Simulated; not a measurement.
# Structure relaxation of ScPt

Computed with DFT PBE, scalar-relativistic, plane waves, PAW. Cutoff 420 eV, Γ-centred k mesh, Gaussian smearing, no spin polarisation in the final step.

The start is a database structure of ScPt, space group Pm-3m (No. 221).

```
CELL_PARAMETERS angstrom
3.27000 0.00000 0.00000
0.00000 3.27000 0.00000
0.00000 0.00000 3.27000
ATOMIC_POSITIONS crystal
Sc 0.50000 0.50000 0.50000
Pt 0.00000 0.00000 0.00000
```

Steps on the 18×18×18 mesh (2 atoms). 4 of 5 steps are shown, and the free energy counts from the last. Trial steps that were taken back and renewals of the plane-wave basis can be among the rows.

```csv
step,ΔF (meV/atom),V (Å³/atom),P (GPa)
1,7.5,17.48,4.49
2,21.6,19.02,-6.51
3,0.2,18.08,-0.38
5,0.0,18.03,-0.01
```

A final relaxation ran on a 18×18×18 mesh. The relaxed crystal, Pm-3m (No. 221):

```cif
data_structure
_symmetry_space_group_name_H-M 'Pm-3m'
_symmetry_Int_Tables_number 221
_cell_length_a 3.3038
_cell_length_b 3.3038
_cell_length_c 3.3038
_cell_angle_alpha 90.000
_cell_angle_beta 90.000
_cell_angle_gamma 90.000
_cell_volume 36.06
loop_
_atom_site_label
_atom_site_type_symbol
_atom_site_symmetry_multiplicity
_atom_site_Wyckoff_symbol
_atom_site_fract_x
_atom_site_fract_y
_atom_site_fract_z
_atom_site_occupancy
Sc1 Sc 1 b 0.50000 0.50000 0.50000 1
Pt1 Pt 1 a 0.00000 0.00000 0.00000 1
```

For ScPt, the volume per atom is 18.03 Å³, the density is 11.05 g/cm³ and the energy over the elements is -1.21 eV/atom. The gap on the 18×18×18 mesh is 0 eV (a metal).

Energies over the elements count from the elements' standard structures at the same level, with no empirical corrections.

The final run used a 18×18×18 mesh on its 2-atom cell and 0.10 eV smearing. For metals, differences of a few meV/atom aren't resolved. Spin–orbit coupling is left out.

Symmetry constrained the relaxation, so the result can be a saddle point.

Cost: 2 runs of about 0.54 core-minutes in all, on Arm Neoverse V2 (shared hosts).